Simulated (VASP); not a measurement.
The system is As2O3 (Arsenolite).

```
As O
1.0
     0.00000    5.53672    5.53672
     5.53672    0.00000    5.53672
     5.53672    5.53672    0.00000
As O
8 12
Direct
  0.39721 0.39721 0.39721
  0.44163 0.85279 0.85279
  0.39721 0.39721 0.80837
  0.85279 0.44163 0.85279
  0.80837 0.39721 0.39721
  0.85279 0.85279 0.85279
  0.39721 0.80837 0.39721
  0.85279 0.85279 0.44163
  0.92260 0.57740 0.57740
  0.32740 0.67260 0.32740
  0.57740 0.92260 0.92260
  0.67260 0.32740 0.67260
  0.57740 0.92260 0.57740
  0.32740 0.32740 0.67260
  0.92260 0.57740 0.92260
  0.67260 0.67260 0.32740
  0.32740 0.67260 0.67260
  0.57740 0.57740 0.92260
  0.67260 0.32740 0.32740
  0.92260 0.92260 0.57740
```

| Property | Result |
| --- | --- |
| Program | VASP 6.6.1 |
| Task | relaxation of cell and atoms |
| Functional | rev-vdW-DF2 |
| Potentials or basis | VASP PAW PBE potentials, release 64 (As, O) |
| Cutoff | 600 eV |
| k mesh | 4 × 4 × 4 |
| Occupations | gaussian, width 0.03 eV |
| Spin | no spin polarisation |

At the start: pressure 7.0 GPa; volume 16.97 Å³/atom.

Task: How do energy, volume and symmetry change on relaxing?

Result: Over 16 steps the energy falls by 32.2 meV/atom and the volume is 16.20 Å³/atom (-4.6 %); space group Fd-3m (No. 227, to 0.05 Å).

Step by step:
```csv
step,energy change (eV),largest force (eV/Å),pressure (GPa),volume (Å³)
1,0.0000,1.5658,6.97,339.46
2,1.1926,3.0992,-10.64,377.06
3,-0.4940,0.3907,-0.49,351.66
4,-0.4947,0.4074,-0.28,351.24
5,-0.5590,0.0872,-0.36,351.44
6,-0.5600,0.1194,-0.38,351.47
7,-0.5700,0.1082,-0.39,349.61
8,-0.5965,0.0774,-0.37,344.06
9,-0.6331,0.0324,-0.23,333.14
10,-0.6195,0.0343,0.55,312.00
11,-0.6432,0.0322,0.07,325.16
12,-0.6434,0.0306,0.07,324.42
13,-0.6379,0.0204,0.29,318.17
14,-0.6433,0.0318,0.12,323.83
15,-0.6322,0.2863,-1.02,325.31
16,-0.6435,0.0038,0.00,323.97
```

Final structure:
```cif
data_structure
_symmetry_space_group_name_H-M 'P 1'
_symmetry_Int_Tables_number 1
_cell_length_a 7.7092
_cell_length_b 7.7092
_cell_length_c 7.7092
_cell_angle_alpha 60.000
_cell_angle_beta 60.000
_cell_angle_gamma 60.000
_cell_volume 323.97
loop_
_atom_site_label
_atom_site_type_symbol
_atom_site_fract_x
_atom_site_fract_y
_atom_site_fract_z
_atom_site_occupancy
As1 As 0.39301 0.39301 0.39301 1
As2 As 0.42903 0.85699 0.85699 1
As3 As 0.39301 0.39301 0.82097 1
As4 As 0.85699 0.42903 0.85699 1
As5 As 0.82097 0.39301 0.39301 1
As6 As 0.85699 0.85699 0.85699 1
As7 As 0.39301 0.82097 0.39301 1
As8 As 0.85699 0.85699 0.42903 1
O1 O 0.93076 0.56924 0.56924 1
O2 O 0.31924 0.68076 0.31924 1
O3 O 0.56924 0.93076 0.93076 1
O4 O 0.68076 0.31924 0.68076 1
O5 O 0.56924 0.93076 0.56924 1
O6 O 0.31924 0.31924 0.68076 1
O7 O 0.93076 0.56924 0.93076 1
O8 O 0.68076 0.68076 0.31924 1
O9 O 0.31924 0.68076 0.68076 1
O10 O 0.56924 0.56924 0.93076 1
O11 O 0.68076 0.31924 0.31924 1
O12 O 0.93076 0.93076 0.56924 1
```

Caveat: the PAW data sets were made with another functional, which shifts forces and pressure a little.

Timing: the rev-vdW-DF2 cell relaxation behind this (20 atoms in its input) took 56 min of wall time on 4 MPI ranks of AMD EPYC 9R45 (Zen 5). Command: `mpirun -np 4 vasp_std > vasp.out`. The host was shared with other jobs, which can slow a run.
